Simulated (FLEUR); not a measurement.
# SmC2 (I4/mmm) in FLEUR: convergence with Kmax

Aim: find how far Kmax must go before the results for SmC2 settle, at LDA. This setting moves, with any that are tied to it; all else stays.

Program: FLEUR MaX-R8.1 (later development tree). These are calculated values, not measurements. Logs are shortened: lines on timing, memory, paths and dates and some standing lists are left out, and cuts for length are marked.

## Step 1: The crystal as given

Symmetry: I4/mmm, No. 139, tetragonal system. The conventional cell has a = 3.773 Å, b = 3.773 Å, c = 6.361 Å, α = 90.00°, β = 90.00°, γ = 90.00°. Around Sm (site symmetry 4/mmm) lie 10 C at 2.53 to 2.75 Å. Around C (site symmetry 4mm) lie 1 C at 1.29 Å.

The cell comes from a database or a generator and needn't be the stable form of this composition.

## Step 2: With Kmax 2.6

inp.xml reads:

```xml
<?xml version="1.0" encoding="UTF-8" standalone="no"?>
<fleurInput fleurInputVersion="0.39">
   <comment>
      SmC2                                                                                                
   </comment>
   <calculationSetup>
      <cutoffs Kmax="2.6" Gmax="18.7" GmaxXC="18.7" numbands="0"/>
      <scfLoop itmax="60" minDistance="0.00001" maxIterBroyd="15" imix="Anderson" alpha="0.05" precondParam="0.0" spinf="2.0" sdNocoIR="T"/>
      <coreElectrons ctail="T" frcor="F" kcrel="0" coretail_lmax="0"/>
      <xcFunctional name="vwn" relativisticCorrections="F"/>
      <magnetism jspins="2"/>
      <soc l_soc="F" theta="0.0" phi="0.0" spav="F"/>
      <expertModes spex="0" secvar="F"/>
      <geometryOptimization l_f="T" forcealpha="1.0" forcemix="BFGS" epsdisp="0.0005" epsforce="0.0002"/>
      <ldaU l_linMix="F" mixParam="0.05" spinf="1.0"/>
   </calculationSetup>
   <cell>
      <bzIntegration valenceElectrons="24.0" mode="hist" fermiSmearingEnergy="0.00183747">
         <kPointListSelection listName="default-1"/>
         <!-- k-points included here -->
         <xi:include xmlns:xi="http://www.w3.org/2001/XInclude" href="kpts.xml"> </xi:include>
      </bzIntegration>
      <!-- symmetry operations included here -->
      <xi:include xmlns:xi="http://www.w3.org/2001/XInclude" href="sym.xml"> </xi:include>
      <bulkLattice scale="1.0">
         <bravaisMatrix>
            <row-1>   -3.5651114483085489     3.5651114483085489     6.0101748836263011</row-1>
            <row-2>    3.5651114483085489    -3.5651114483085489     6.0101748836263011</row-2>
            <row-3>    3.5651114483085489     3.5651114483085489    -6.0101748836263011</row-3>
         </bravaisMatrix>
      </bulkLattice>
   </cell>
   <atomSpecies>
      <species name="Samarium (5.001" element="Sm" atomicNumber="62">
         <mtSphere radius="2.66" gridPoints="879" logIncrement="0.015"/>
         <atomicCutoffs lmax="11" lnonsphr="8"/>
         <electronConfig flipSpins="F">
            <coreConfig>(1s1/2) (2s1/2) (2p1/2) (2p3/2) (3s1/2) (3p1/2) (3p3/2) (4s1/2) (3d3/2) (3d5/2) (4p1/2) (4p3/2) (4d3/2) (4d5/2)</coreConfig>
            <valenceConfig>(5s1/2) (5p1/2) (5p3/2) (6s1/2) (4f5/2) (4f7/2)</valenceConfig>
            <stateOccupation state="(4f5/2)" spinUp="2.0719285714286" spinDown="0.4995"/>
            <stateOccupation state="(4f7/2)" spinUp="3.4285714285714" spinDown="0.0"/>
         </electronConfig>
         <energyParameters s="6" p="5" d="5" f="4"/>
         <lo type="SCLO" l="0" n="5" eDeriv="0"/>
         <lo type="HELO" l="1" n="6" eDeriv="0"/>
         <lo type="HELO" l="1" n="6" eDeriv="1"/>
         <lo type="SCLO" l="2" n="5" eDeriv="2"/>
         <lo type="SCLO" l="3" n="4" eDeriv="2"/>
      </species>
      <species name="Carbon (C)" element="C" atomicNumber="6">
         <mtSphere radius="1.12" gridPoints="375" logIncrement="0.027"/>
         <atomicCutoffs lmax="8" lnonsphr="6"/>
         <electronConfig flipSpins="F">
            <coreConfig>(1s1/2)</coreConfig>
            <valenceConfig>(2s1/2) (2p1/2) (2p3/2)</valenceConfig>
            <stateOccupation state="(2p1/2)" spinUp="0.333333" spinDown="0.333333"/>
            <stateOccupation state="(2p3/2)" spinUp="0.666667" spinDown="0.666667"/>
         </electronConfig>
         <energyParameters s="2" p="2" d="3" f="4"/>
         <lo type="SCLO" l="0" n="2" eDeriv="2"/>
         <lo type="SCLO" l="1" n="2" eDeriv="2"/>
         <lo type="SCLO" l="2" n="3" eDeriv="2"/>
      </species>
   </atomSpecies>
   <atomGroups>
      <atomGroup species="Samarium (5.001">
         <relPos label="                   1">.0000000000 .0000000000 .0000000000</relPos>
         <force calculate="T" relaxXYZ="TTT"/>
      </atomGroup>
      <atomGroup species="Carbon (C)">
         <relPos label="                   2">.3984738800 .3984738800 .0000000000</relPos>
         <relPos label="                   3">-.3984738800 -.3984738800 .0000000000</relPos>
         <force calculate="T" relaxXYZ="TTT"/>
      </atomGroup>
   </atomGroups>
   <output dos="F" band="F" slice="F">
      <checks vchk="F" cdinf="F"/>
      <bandDOS minEnergy="-.5*Htr" maxEnergy="0.5*Htr" sigma="0.015" storeEVData="T"/>
      <vacuumDOS vacdos="F" integ="F" star="F" nstars="0" locx1="0.0" locy1="0.0" locx2="0.0" locy2="0.0" nstm="0" tworkf="0.0"/>
      <unfoldingBand unfoldBand="F" supercellX="1" supercellY="1" supercellZ="1"/>
      <plotting iplot="0" polar="F">
         <plot TwoD="T" vec1="  1.0  0.0  0.0" vec2="  0.0  1.0  0.0" vec3="  0.0  0.0  1.0" zero="  0.0  0.0  0.0" file="plot"/>
      </plotting>
      <chargeDensitySlicing numkpt="0" minEigenval="0.0" maxEigenval="0.0" nnne="0" pallst="F"/>
      <specialOutput eonly="F"/>
      <moessbauerParams electricFieldGradient="T" isomerShift="T" coreHyperfine="T" valenceHyperfine="T"/>
      <magneticCircularDichroism mcd="F" energyLo="-10.0" energyUp="0.0"/>
   </output>
  <!-- We include the file relax.xml here to enable relaxations (see documentation) -->
  <xi:include xmlns:xi="http://www.w3.org/2001/XInclude" href="relax.xml"> <xi:fallback/> </xi:include>
</fleurInput>
```

crystal.txt reads:

```
SmC2
&input cartesian=F /
-1.8865757328  1.8865757328  3.1804475820
1.8865757328  -1.8865757328  3.1804475820
1.8865757328  1.8865757328  -3.1804475820
1.8897261246
1.0 1.0 1.0

3
62 0.0000000000  0.0000000000  0.0000000000 : 5.001
6 0.3984738800  0.3984738800  0.0000000000
6 0.6015261200  0.6015261200  0.0000000000

&kpt div1=8 div2=8 div3=8 gamma=T /
```

Potentials or basis: all-electron, FLAPW.

Launch:

```console
> inpgen -f crystal.txt -profile fastHighL
> # inp.xml edited to the form shown
> fleur_MPI
```

Run time: 4.6 min. Hardware: 1 thread of Arm Neoverse V1, shared host; peak memory 0.11 GiB.

Results:

| Item | Value |
| --- | --- |
| Free energy | -285793.8244 eV |
| Largest force | 7.832 eV/Å |
| Band gap on the k mesh | none (metal or under the smearing width) |
| Net moment | 5.56 μB per cell |
| Site moments | Sm +5.37; C -0.01 μB |
| Valence electrons inside the program's atomic spheres | Sm 13.78; C 1.09 (radii Sm 2.66, C 1.12 bohr) |

## Step 3: With Kmax 3

inp.xml, as its differences from that of step 2:

```diff
@@ -6,3 +6,3 @@
    <calculationSetup>
-      <cutoffs Kmax="2.6" Gmax="18.7" GmaxXC="18.7" numbands="0"/>
+      <cutoffs Kmax="3.0" Gmax="18.7" GmaxXC="18.7" numbands="0"/>
       <scfLoop itmax="60" minDistance="0.00001" maxIterBroyd="15" imix="Anderson" alpha="0.05" precondParam="0.0" spinf="2.0" sdNocoIR="T"/>
```

crystal.txt is that of step 2.

Potentials or basis: all-electron, FLAPW.

Launch:

```console
> inpgen -f crystal.txt -profile fastHighL
> # inp.xml edited to the form shown
> fleur_MPI
```

Run time: 5.2 min. Hardware: 1 thread of Arm Neoverse V1, shared host; peak memory 0.11 GiB.

What came out:

| Property | Result |
| --- | --- |
| Free energy | -285800.2243 eV |
| Largest force | 1.058 eV/Å |
| Band gap on the k mesh | none (metal or under the smearing width) |
| Net moment | 5.61 μB per cell |
| Site moments | Sm +5.41; C -0.01 μB |
| Valence electrons inside the program's atomic spheres | Sm 13.82; C 1.17 (radii Sm 2.66, C 1.12 bohr) |

## Step 4: With Kmax 3.4

inp.xml, as its differences from that of step 3:

```diff
@@ -6,3 +6,3 @@
    <calculationSetup>
-      <cutoffs Kmax="3.0" Gmax="18.7" GmaxXC="18.7" numbands="0"/>
+      <cutoffs Kmax="3.4" Gmax="18.7" GmaxXC="18.7" numbands="0"/>
       <scfLoop itmax="60" minDistance="0.00001" maxIterBroyd="15" imix="Anderson" alpha="0.05" precondParam="0.0" spinf="2.0" sdNocoIR="T"/>
```

crystal.txt is that of step 3.

Launch:

```console
> inpgen -f crystal.txt -profile fastHighL
> # inp.xml edited to the form shown
> fleur_MPI
```

Wall time 5.8 min (1 thread of Arm Neoverse V1, shared host); peak memory 0.11 GiB.

What came out:

```
Free energy                                           : -285803.4492 eV
Largest force                                         : 0.776 eV/Å
Band gap on the k mesh                                : none (metal or under the smearing width)
Net moment                                            : 5.62 μB per cell
Site moments                                          : Sm +5.43; C -0.01 μB
Valence electrons inside the program's atomic spheres : Sm 13.82; C 1.23 (radii Sm 2.66, C 1.12 bohr)
```

## Step 5: With Kmax 3.8

inp.xml, as its differences from that of step 4:

```diff
@@ -6,3 +6,3 @@
    <calculationSetup>
-      <cutoffs Kmax="3.4" Gmax="18.7" GmaxXC="18.7" numbands="0"/>
+      <cutoffs Kmax="3.8" Gmax="18.7" GmaxXC="18.7" numbands="0"/>
       <scfLoop itmax="60" minDistance="0.00001" maxIterBroyd="15" imix="Anderson" alpha="0.05" precondParam="0.0" spinf="2.0" sdNocoIR="T"/>
```

crystal.txt is that of step 4.

Launch:

```console
> inpgen -f crystal.txt -profile fastHighL
> # inp.xml edited to the form shown
> fleur_MPI
```

Wall time 7.6 min (1 thread of Arm Neoverse V1, shared host); peak memory 0.12 GiB.

Results:

```
Free energy                                           : -285805.2625 eV
Largest force                                         : 0.850 eV/Å
Band gap on the k mesh                                : none (metal or under the smearing width)
Net moment                                            : 5.63 μB per cell
Site moments                                          : Sm +5.44; C -0.01 μB
Valence electrons inside the program's atomic spheres : Sm 13.81; C 1.27 (radii Sm 2.66, C 1.12 bohr)
```

## Step 6: With Kmax 4.2

inp.xml, as its differences from that of step 5:

```diff
@@ -6,3 +6,3 @@
    <calculationSetup>
-      <cutoffs Kmax="3.8" Gmax="18.7" GmaxXC="18.7" numbands="0"/>
+      <cutoffs Kmax="4.2" Gmax="18.7" GmaxXC="18.7" numbands="0"/>
       <scfLoop itmax="60" minDistance="0.00001" maxIterBroyd="15" imix="Anderson" alpha="0.05" precondParam="0.0" spinf="2.0" sdNocoIR="T"/>
```

crystal.txt is that of step 5.

Potentials or basis: all-electron, FLAPW.

Launch:

```console
> inpgen -f crystal.txt -profile fastHighL
> # inp.xml edited to the form shown
> fleur_MPI
```

Wall time 9.2 min (1 thread of Arm Neoverse V1, shared host); peak memory 0.12 GiB.

What came out:

```yaml
Free_energy: -285806.2424 eV
Largest_force: 0.736 eV/Å
Band_gap_on_the_k_mesh: none (metal or under the smearing width)
Net_moment: 5.63 μB per cell
Site_moments: Sm +5.44; C -0.01 μB
Valence_electrons_inside_the_program's_atomic_spheres: Sm 13.81; C 1.30 (radii Sm 2.66, C 1.12 bohr)
```

## Step 7: With Kmax 4.6

inp.xml, as its differences from that of step 6:

```diff
@@ -6,3 +6,3 @@
    <calculationSetup>
-      <cutoffs Kmax="4.2" Gmax="18.7" GmaxXC="18.7" numbands="0"/>
+      <cutoffs Kmax="4.6" Gmax="18.7" GmaxXC="18.7" numbands="0"/>
       <scfLoop itmax="60" minDistance="0.00001" maxIterBroyd="15" imix="Anderson" alpha="0.05" precondParam="0.0" spinf="2.0" sdNocoIR="T"/>
```

crystal.txt is that of step 6.

Potentials or basis: all-electron, FLAPW.

Launch:

```console
> inpgen -f crystal.txt -profile fastHighL
> # inp.xml edited to the form shown
> fleur_MPI
```

Standard output:

```text
Welcome to FLEUR        (www.flapw.de)
      MaX-Release 8.1          (www.max-centre.eu)

 ========== k-point set info ==========
 Selected k-point list: default-1
 k-point list type: mesh
 8 x 8 x 8
 Number of k points: 59

 ------------Calculation Setup---------------------------
 Number of MPI-tasks      :            1
 Number of PE/node        :            1
 Number of OMP-threads    :            1
 Most efficient MPI parallelization for:
           1          59
 Additional eigenvalue parallelization possible
 Number of basis functions:          621
 Approximate size of matrices (H+S) per k-point:         0.006 GB
 --------------------------------------------------------
 Iteration:     1   Distance:      99.50408166 me/bohr^3
 Iteration:     2   Distance:      18.20190732 me/bohr^3
 Iteration:     3   Distance:      15.33494033 me/bohr^3
 Iteration:     4   Distance:      21.28787238 me/bohr^3
 Iteration:     5   Distance:      12.45753458 me/bohr^3
 Iteration:     6   Distance:       6.81306965 me/bohr^3
 Iteration:     7   Distance:       6.80473140 me/bohr^3
 Iteration:     8   Distance:       3.07225887 me/bohr^3
 Iteration:     9   Distance:       2.65213896 me/bohr^3
 Iteration:    10   Distance:       3.10319958 me/bohr^3
[... 14 lines left out ...]
 Iteration:    25   Distance:       0.00915917 me/bohr^3
 Iteration:    26   Distance:       0.00365269 me/bohr^3
 Iteration:    27   Distance:       0.00870167 me/bohr^3
 Iteration:    28   Distance:       0.00088793 me/bohr^3
 Iteration:    29   Distance:       0.00012879 me/bohr^3
 Iteration:    30   Distance:       0.00009647 me/bohr^3
 Iteration:    31   Distance:       0.00006902 me/bohr^3
 Iteration:    32   Distance:       0.00006297 me/bohr^3
 Iteration:    33   Distance:       0.00001265 me/bohr^3
 Iteration:    34   Distance:       0.00000432 me/bohr^3
 Reset of history

 ********************************************************************
 Run finished successfully
 Stop message:
   Structural relaxation: new displacements generated
 ********************************************************************
```

It took 11 min on 1 thread of Arm Neoverse V1, shared host; peak memory 0.12 GiB.

What came out:

```yaml
Free_energy: -285806.7340 eV
Largest_force: 0.775 eV/Å
Band_gap_on_the_k_mesh: none (metal or under the smearing width)
Net_moment: 5.63 μB per cell
Site_moments: Sm +5.44; C -0.01 μB
Valence_electrons_inside_the_program's_atomic_spheres: Sm 13.81; C 1.31 (radii Sm 2.66, C 1.12 bohr)
```

## Step 8: With Kmax 5

inp.xml, as its differences from that of step 7:

```diff
@@ -6,3 +6,3 @@
    <calculationSetup>
-      <cutoffs Kmax="4.6" Gmax="18.7" GmaxXC="18.7" numbands="0"/>
+      <cutoffs Kmax="5.0" Gmax="18.7" GmaxXC="18.7" numbands="0"/>
       <scfLoop itmax="60" minDistance="0.00001" maxIterBroyd="15" imix="Anderson" alpha="0.05" precondParam="0.0" spinf="2.0" sdNocoIR="T"/>
```

crystal.txt is that of step 7.

Launch:

```console
> inpgen -f crystal.txt -profile fastHighL
> # inp.xml edited to the form shown
> fleur_MPI
```

Wall time 13 min (1 thread of Arm Neoverse V1, shared host).

The calculation hadn't finished when its time ran out.

## Step 9: With Kmax 5.5

inp.xml, as its differences from that of step 8:

```diff
@@ -6,3 +6,3 @@
    <calculationSetup>
-      <cutoffs Kmax="5.0" Gmax="18.7" GmaxXC="18.7" numbands="0"/>
+      <cutoffs Kmax="5.5" Gmax="18.7" GmaxXC="18.7" numbands="0"/>
       <scfLoop itmax="60" minDistance="0.00001" maxIterBroyd="15" imix="Anderson" alpha="0.05" precondParam="0.0" spinf="2.0" sdNocoIR="T"/>
```

crystal.txt is that of step 8.

Potentials or basis: all-electron, FLAPW.

Launch:

```console
> inpgen -f crystal.txt -profile fastHighL
> # inp.xml edited to the form shown
> fleur_MPI
```

It took 13 min on 1 thread of Arm Neoverse V1, shared host.

The run was cut off at its time limit.

## Step 10: Result

```tsv
Kmax	energy less the tightest run, at zero smearing (meV/atom)	largest force (eV/Å)	largest site moment (μB)	SCF cycles	CPU time (s)	peak memory (GiB)
2.6	4303.58	7.832	5.37	34	280	0.11
3	2169.92	1.058	5.41	35	310	0.11
3.4	1094.63	0.776	5.43	35	350	0.11
3.8	490.45	0.850	5.44	38	450	0.12
4.2	163.82	0.736	5.44	38	550	0.12
4.6	0.00	0.775	5.44	35	680	0.12
5	timed out after 750 s	-	-	-	-	-
5.5	timed out after 750 s	-	-	-	-	-
```

Against the tightest run, the largest site moment stays within 0.02 μB from 3.4 on. Not settled before the last step: the energy (to 1 meV/atom), the largest force (to 0.005 eV/Å). The tightest run that finished is the yardstick and may itself not be fully converged.

Caveats: the magnetic or orbital state may not be the lowest; the plane-wave cutoff is short for the small spheres of the light atoms, so energies, forces and moduli aren't converged; spin-orbit coupling is left out, which moves the levels of the heavy elements; without U or exact exchange the f levels are misplaced, which can close gaps and shift moments and volumes.
